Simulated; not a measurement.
## Telling polymorphs of RbMgPO4 apart by Mg-25

The numbers come from a DFT calculation (r2SCAN, plane waves and PAW, scalar-relativistic, 500 eV cutoff). Q(Mg-25) = 199.4 mb, I = 5/2. The cells come from the Materials Project (computed, not necessarily observed phases), with the atoms as given. Calculated pressures reach 3 GPa in size and forces 0.5 eV/Å in them. Spin–orbit coupling is left out.

Q: Rank the structures by their largest Mg-25 |C_Q|, smallest first.
A. Pna2_1, 28 atoms in the cell run; Mg site: 4 O at 1.90–1.95 Å
B. Pnma, 28 atoms in the cell run; Mg site: 4 O at 1.92–1.95 Å

A: A (1.90 MHz), B (4.44 MHz).

Of two timed runs behind this, the shorter took 2.2 min of wall time and the longer 3.2 min, on one thread of AMD EPYC 9R14 (Zen 4) or Arm Neoverse V2. Shared hosts; development build.
